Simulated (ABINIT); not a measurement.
Write the native input for ABINIT 10.8.3 (patched build) that does the following.

| Quantity | Value |
| --- | --- |
| Task | relaxation of cell and atoms |
| Functional | LDA |
| Potentials or basis | JTH PAW LDA v2.0 |
| Cutoff | 599 eV |
| k mesh | 8 × 8 × 8 |
| Occupations | fermi-dirac, width 0.05 eV |
| Spin | no spin polarisation |
| Cell freedom (optcell) | 2 |
| Cutoff smearing ecutsm (Ha) | 0.5 |
| Optimiser (ionmov) | 2 |
| Force stop (Ha/bohr) | 0.0005 |
| Fine-grid cutoff | 1197.3 eV |

The system is Ge2Mo.

```xyz
3
Lattice="-1.6601 1.6601 4.0932 1.6601 -1.6601 4.0932 1.6601 1.6601 -4.0932" Properties=species:S:1:pos:R:3 pbc="T T T"
Mo    0.0000    0.0000    0.0000
Ge    0.0000    0.0000    2.7697
Ge    0.0000    0.0000    5.4167
```

The cell comes from a database or a generator and needn't be the stable form of this composition.

One way to write it, as run:

run.abi

```
# Pseudopotentials
pp_dirpath "./"
pseudos "Mo.LDA_PW-JTH.xml, Ge.LDA_PW-JTH.xml"

# Structure
acell 4.7186907262 4.7186907262 4.7186907262 Angstrom
rprim
    -0.3518129415     0.3518129415     0.8674418184
     0.3518129415    -0.3518129415     0.8674418184
     0.3518129415     0.3518129415    -0.8674418184
ntypat 2
znucl 42 32
natom 3
typat 1 2 2
xred
     0.0000000000     0.0000000000     0.0000000000
     0.3383257100     0.3383257100     0.0000000000
     0.6616742900     0.6616742900     0.0000000000
chkprim 0
chksymtnons 0
tolsym 1.0e-6

# Plane-wave basis
ecut 22.0
pawecutdg 44.0

# k points
kptopt 1
ngkpt 8 8 8
nshiftk 1
shiftk 0.0 0.0 0.0

# Exchange and correlation
ixc 7

# Bands and occupations
nband 26
occopt 3
tsmear 0.05 eV

# SCF cycle
nstep 100
tolvrs 1.0e-9

# Output
iomode 3
prtwf 0
prtden 0
prteig 0
prtebands 0
enunit 1

# Relaxation
ionmov 2
ntime 60
tolmxf 0.0005
optcell 2
dilatmx 1.08
ecutsm 0.5
```

Potentials or basis: JTH PAW LDA v2.0.

Command:

```console
$ abinit run.abi > log 2>&1
```

Results of the run:

```yaml
Relaxed_volume: 14.59 Å³/atom
Relaxed_cell: a = 4.682 Å, b = 4.682 Å, c = 4.682 Å, α = 138.98°, β = 138.98°, γ = 59.40°
Space_group_after_relaxing_to_0.05_Å: I4/mmm (No. 139)
Energy_gained_by_relaxing: 7.9 meV/atom
Ionic_steps: 5
Pressure_after_relaxing: 0.0 GPa
Largest_force_after_relaxing: 0.007 eV/Å
Band_gap_on_the_k_mesh: none (metal or under the smearing width)
Valence_electrons_inside_the_program's_atomic_spheres: Mo 11.35; Ge 12.49
```

Wall time 12 min on 1 thread of AMD EPYC 7R43 64-Core Processor (Zen 3), on a shared host, peak memory 0.24 GiB.
